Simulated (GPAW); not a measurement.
# SnS2 (Berndtite-2T) (P-3m1) in GPAW: a series of runs, part 3 of 3

GPAW 26.7.0.

## 4. Relaxation of cell and atoms, RPBE+D3

The input, run.py:

```python
from ase.calculators.mixing import SumCalculator
from ase.filters import FrechetCellFilter
from ase.io import read, write
from ase.optimize import LBFGS
from dftd3.ase import DFTD3
from gpaw import GPAW, PW

atoms = read('SnS2.cif')

calc = GPAW(mode=PW(600),
            xc='RPBE',
            kpts={'size': (6, 6, 3), 'gamma': True},
            occupations={'name': 'fermi-dirac', 'width': 0.05},
            nbands=24,
            convergence={'density': 1e-05, 'energy': 1e-05},
            maxiter=150,
            txt='gpaw.txt')
atoms.calc = SumCalculator([calc, DFTD3(method='rpbe', damping='d3zero')])
opt = LBFGS(FrechetCellFilter(atoms), trajectory='relax.traj', logfile='-')
done = opt.run(fmax=0.05, steps=40)
calc.write('gs.gpw')
write('result.traj', atoms)
print('Converged:', done)
print('Cell:', atoms.cell.cellpar().round(4))
print('Volume:', round(atoms.get_volume(), 4))
print(atoms.get_scaled_positions().round(5))
```

The input, SnS2.cif:

```cif
data_SnS2
_cell_length_a 3.63900000
_cell_length_b 3.63900000
_cell_length_c 5.86800000
_cell_angle_alpha 90.00000000
_cell_angle_beta 90.00000000
_cell_angle_gamma 120.00000000
_space_group_name_H-M_alt 'P-3m1'
_space_group_name_Hall '-P 3 2"'
_space_group_IT_number 164
loop_
_space_group_symop_operation_xyz
'x,y,z'
'-x,-y,-z'
'-y,x-y,z'
'y,-x+y,-z'
'-x+y,-x,z'
'x-y,x,-z'
'y,x,-z'
'-y,-x,z'
'x-y,-y,-z'
'-x+y,y,z'
'-x,-x+y,-z'
'x,x-y,z'
loop_
_atom_site_label
_atom_site_type_symbol
_atom_site_symmetry_multiplicity
_atom_site_Wyckoff_symbol
_atom_site_fract_x
_atom_site_fract_y
_atom_site_fract_z
_atom_site_occupancy
Sn1 Sn 1 a 0.0000000000 0.0000000000 0.0000000000 1
S1 S 2 d 0.6666666667 0.3333333333 0.7500000000 1
```

Potentials or basis: the program's PAW data sets (release 1.2.1) made for this functional, pw.

Command:

```console
$ OMP_NUM_THREADS=1 python run.py
```

gpaw.txt:

```text
__  _  _
 | _ |_)|_||  |
 |__||  | ||/\| - 26.7.0

Input parameters:
  mode=PW(ecut=600.0),
  convergence={'density': 1e-05, 'energy': 1e-05},
  kpts=MonkhorstPack(size=(6, 6, 3), gamma=True),
  maxiter=150,
  nbands=24,
  occupations=Occupations(name='fermi-dirac', width=0.05),
  xc=XC(name='RPBE')

Diagonalizing LCAO Hamiltonian
Converting LCAO to pw mode

            S

         S

       Sn

Atoms  # Å, Bohr magnetons
|   | symbol |         x |        y |        z |    initial magnetic moments |
|---|--------|-----------|----------|----------|-----------------------------|
| 0 |     Sn |  0.000000 | 0.000000 | 0.000000 | ( 0.0000,  0.0000,  0.0000) |
| 1 |      S |  1.819500 | 1.050489 | 4.401000 | ( 0.0000,  0.0000,  0.0000) |
| 2 |      S | -0.000000 | 2.100978 | 1.467000 | ( 0.0000,  0.0000,  0.0000) |

Unit cell  # Å
| periodic |         x |        y |        z |  lengths |     angles |
|----------|-----------|----------|----------|----------|------------|
|      yes |  3.639000 | 0.000000 | 0.000000 | 3.639000 |  90.000000 |
|      yes | -1.819500 | 3.151466 | 0.000000 | 3.639000 |  90.000000 |
|      yes |  0.000000 | 0.000000 | 5.868000 | 5.868000 | 120.000000 |

Number of symmetries: 12
Symmetry operations  # r_c * U_cc + t_c -> r_c
|    | kind |            matrix            |
|----|------|------------------------------|
|  0 |  σ   |  1, 1, 0,  0,-1, 0,  0, 0, 1 |
|  1 |  S6  |  1, 1, 0, -1, 0, 0,  0, 0,-1 |
|  2 |  E   |  1, 0, 0,  0, 1, 0,  0, 0, 1 |
|  3 |  C2  |  1, 0, 0, -1,-1, 0,  0, 0,-1 |
|  4 |  C2  |  0, 1, 0,  1, 0, 0,  0, 0,-1 |
|  5 |  C3  |  0, 1, 0, -1,-1, 0,  0, 0, 1 |
|  6 |  S6  |  0,-1, 0,  1, 1, 0,  0, 0,-1 |
|  7 |  σ   |  0,-1, 0, -1, 0, 0,  0, 0, 1 |
|  8 |  σ   | -1, 0, 0,  1, 1, 0,  0, 0, 1 |
|  9 |  i   | -1, 0, 0,  0,-1, 0,  0, 0,-1 |
| 10 |  C3  | -1,-1, 0,  1, 0, 0,  0, 0, 1 |
| 11 |  C2  | -1,-1, 0,  0, 1, 0,  0, 0,-1 |

BZ-sampling:
  Number of BZ points: 108
  Number of IBZ points: 17

  Monkhorst-Pack size: [6, 6, 3]
  Monkhorst-Pack shift: [0.08333333333333333, 0.08333333333333333, 0.0]

K-points  # in reciprocal-cell coordinates
|     |                                coordinates |     weight |
|-----|--------------------------------------------|------------|
|   0 | (  0.00000000,   0.00000000,   0.00000000) | 0.00925926 |
|   1 | (  0.00000000,   0.00000000,   0.33333333) | 0.01851852 |
|   2 | (  0.16666667,   0.00000000,  -0.33333333) | 0.05555556 |
|   3 | (  0.16666667,   0.00000000,   0.00000000) | 0.05555556 |
|   4 | (  0.16666667,   0.00000000,   0.33333333) | 0.05555556 |
|   5 | (  0.33333333,  -0.16666667,   0.00000000) | 0.05555556 |
|   6 | (  0.33333333,  -0.16666667,   0.33333333) | 0.11111111 |
|   7 | (  0.33333333,   0.00000000,  -0.33333333) | 0.05555556 |
|   8 | (  0.33333333,   0.00000000,   0.00000000) | 0.05555556 |
|   9 | (  0.33333333,   0.00000000,   0.33333333) | 0.05555556 |
| ... |                                            |            |
|  16 | (  0.50000000,   0.50000000,   0.33333333) | 0.05555556 |

Plane wave coefficients: 2297
Cutoff: 600.0 eV

Spin-components: 1 (collinear spins)
Bands:           24
Projectors:      16
Spin-degeneracy: 2
Datatype:        complex128

Parallelization:
  kpt:    1
  domain: 1
  band:   1

Density:
  Valence electrons: 26.0
  Components: 1
  Grid points: [21 21 35]
  Charge: 0.0  # |e|

Potential:
  Grid points: [21 21 35]

species:
  Sn:
    name:    Tin
    Z:       50.0
    valence: 14
    core:    36
    charge:  0.0  # [|e|]
    compensation charges:
      type: gauss
      rc: 0.38  # [Å]
      lmax: 2
    cutoffs:
      filter: 2.23  # [Å]
      core: 2.35  # [Å]
    projectors
[... 1573 lines left out ...]
Fermi level: 5.129
Eigenvalues  # (at kpt = [0.000, 0.000, 0.000])
| band index |      eig [eV] | occ [0-2] |
|------------|---------------|-----------|
|          0 |       -16.585 |     2.000 |
|        ... |               |           |
|          5 |        -9.144 |     2.000 |
|          6 |        -7.216 |     2.000 |
|          7 |        -1.048 |     2.000 |
|          8 |         3.734 |     2.000 |
|          9 |         3.734 |     2.000 |
|         10 |         3.989 |     2.000 |
[... 8 lines left out ...]
|         19 |        13.822 |     0.000 |
|         20 |        15.016 |     0.000 |
|        ... |               |           |
|         23 |        16.000 |     0.000 |

Gap: 1.415 eV
Transition (v -> c):
  (s=0, k=0, n=12, [0.00, 0.00, 0.00]) -> (s=0, k=16, n=13, [0.50, 0.50, 0.33])
Direct/indirect transitions are different
Direct gap: 1.778 eV
Transition at: (s=0, k=0, n=12, [0.00, 0.00, 0.00])

Stress tensor  # eV/Ang^3
|         x |         y |         z |
|-----------|-----------|-----------|
| -0.014080 |  0.000000 | -0.000000 |
|  0.000000 | -0.014080 |  0.000000 |
| -0.000000 |  0.000000 | -0.019006 |

Forces  # eV/Ang
|        x |        y |        z |
|----------|----------|----------|
| -0.00000 |  0.00000 |  0.00000 |  # Sn   0
| -0.00000 |  0.00000 |  0.07094 |  # S    1
|  0.00000 | -0.00000 | -0.07094 |  # S    2

# Writing to gs.gpw (mode='')
```

Hardware: 1 thread of AMD EPYC 7B13 (Zen 3), shared host.

What came out:

- Free energy: -13.3284 eV
- Relaxed volume: 23.42 Å³/atom
- Relaxed cell: a = 3.702 Å, b = 3.702 Å, c = 5.920 Å, α = 90.00°, β = 90.00°, γ = 120.00°
- Space group after relaxing (to 0.05 Å): P-3m1 (No. 164)
- Energy gained by relaxing: 10.1 meV/atom
- Ionic steps: 7
- Pressure after relaxing: 0.0 GPa
- Largest force after relaxing: 0.017 eV/Å
- Band gap on the k mesh: 1.41 eV, indirect (least direct gap 1.78 eV)
- Dispersion energy per atom: -0.312 eV

Forces in eV/Å, atoms in the order of the input:
```
Sn   0.000  0.000  0.000
S    0.000  0.000  0.017
S    0.000  0.000 -0.017
```

Step by step:
| step | energy change (eV) | largest force (eV/Å) | pressure (GPa) | volume (Å³) |
| --- | --- | --- | --- | --- |
| 1 | 0.0000 | 0.2903 | 3.37 | 67.30 |
| 2 | -0.0107 | 0.1743 | 2.58 | 67.75 |
| 3 | -0.0253 | 0.1240 | 0.47 | 69.16 |
| 4 | -0.0263 | 0.1357 | 0.27 | 69.37 |
| 5 | -0.0291 | 0.1139 | -0.16 | 70.04 |
| 6 | -0.0300 | 0.0599 | -0.14 | 70.27 |
| 7 | -0.0303 | 0.0169 | 0.00 | 70.27 |

Final structure:
```
Sn S
1.0
     3.70242    0.00000    0.00000
    -1.85121    3.20639    0.00000
     0.00000    0.00000    5.91962
Sn S
1 2
Direct
  0.00000 0.00000 0.00000
  0.66667 0.33333 0.75077
  0.33333 0.66667 0.24923
```

Levels at points of the mesh, in eV from the valence-band top:
| k point | band 9 | band 10 | band 11 | band 12 | band 13 | band 14 | band 15 | band 16 | band 17 | band 18 |
| --- | --- | --- | --- | --- | --- | --- | --- | --- | --- | --- |
| (0.00, 0.00, 0.00) | -0.70 | -0.70 | -0.44 | -0.44 | 0.00 | 1.78 | 3.60 | 5.31 | 5.31 | 8.97 |
| (0.50, 0.50, 0.00) | -4.19 | -2.60 | -2.51 | -0.95 | -0.34 | 1.66 | 4.49 | 6.05 | 6.07 | 7.50 |

Caveat: the real-space grid changes only in steps as the cell moves; spin-orbit coupling is left out, which moves the levels of the heavy elements; an odd mesh through Γ misses points on the zone boundary, where band edges often lie.

## 5. The runs side by side

| task | level | potentials or basis | cell | k mesh | cutoff (eV) | maxiter | optimizer | fmax | max steps | mesh quality | gap on the mesh (eV) | pressure (GPa) | relaxed volume (Å³/atom) | largest force (eV/Å) |
| --- | --- | --- | --- | --- | --- | --- | --- | --- | --- | --- | --- | --- | --- | --- |
| single point | PBE0 | GPAW PAW data sets (gpaw-data 1.2.1), pw | as given | 4 × 4 × 2 | 450 | 60 | - | - | - | coarse | 3.12 | - | - | 0.31 |
| relaxation of cell and atoms | M06-L | GPAW PAW data sets (gpaw-data 1.2.1), pw | relaxed | 6 × 6 × 3 | 600 | 150 | BFGS | 0.02 eV/Å | 60 | not flagged | 1.86 | 0.0 | 22.89 | 0.01 |
| relaxation of cell and atoms | RPBE+D3 | the program's PAW data sets (release 1.2.1) made for this functional, pw | relaxed | 6 × 6 × 3 | 600 | 150 | LBFGS | 0.05 eV/Å | 40 | not flagged | 1.41 | 0.0 | 23.42 | 0.02 |

Alike in all rows: no spin polarisation; smearing fermi-dirac 0.05 eV.

Caveats: some runs use coarse meshes; spin-orbit coupling is left out, which moves the levels of the heavy elements; the PAW data sets were made with another functional, which shifts forces and pressure a little (some runs); the real-space grid changes only in steps as the cell moves (some runs); an odd mesh through Γ misses points on the zone boundary, where band edges often lie (some runs); exact exchange converges slowly with the k mesh, and this mesh is small (some runs); this functional lacks dispersion, which binds the layers, so the pressure and a relaxed spacing across them are unreliable (some runs).

Absolute energies hang on the potentials; compare differences alone.
